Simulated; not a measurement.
A plane-wave DFT run (scalar-relativistic PAW potentials unless the input names others): input and command.

```yaml
crystal:
  lattice:
    - [0.0, 1.8061270683, 2.5538636745]
    - [1.8061270683, 0.0, 2.5538636745]
    - [1.8061270683, 1.8061270683, 0.0]
  atoms:
    - { symbol: Ag, position: [0.0, 0.0, 0.0] }
basis:
  ecutwfc: 420
kpoints:
  mp_grid: { grid: [28, 28, 28] }
hamiltonian:
  xc: pbesol
  pseudopotentials: { kind: nc }
scf:
  occupations: { method: gaussian, width: 0.15 }
  max_iter: 80
output:
  forces: true
  eigenvalues: true
  stress: true
magnetization:
  spin_polarized: true
  spin_orbit: true
```

```bash
dft run input.yaml --threads 1 --pin off --max-ram 2560MiB --backend cpu --events-out ev --progress --plain --runs-dir out
```

What will the program do with this input?

The program refuses it, because of spin-orbit coupling on scalar files and without noncollinear: true (magnetization: not typed → {"spin_polarized": true, "spin_orbit": true}; hamiltonian.pseudopotentials: not typed → {"kind": "nc"}). Without those keys it is accepted.

Abridged log:
```
Error: 2 input errors — fix all and re-run
  1. inconsistent input (magnetization.spin_orbit, magnetization.noncollinear): true requires noncollinear: true — spin–orbit coupling acts on 2-spinor wavefunctions; set both flags
  2. inconsistent input (magnetization.spin_orbit, hamiltonian.pseudopotentials.kind): true requires a fully-relativistic hamiltonian.pseudopotentials.kind (nc_fr or paw_fr), or kind: all_electron without datasets and paw, which then solves Dirac's equation on LAPW. paw_fr resolves this project's PAW files (source: dft) by j as it reads them
```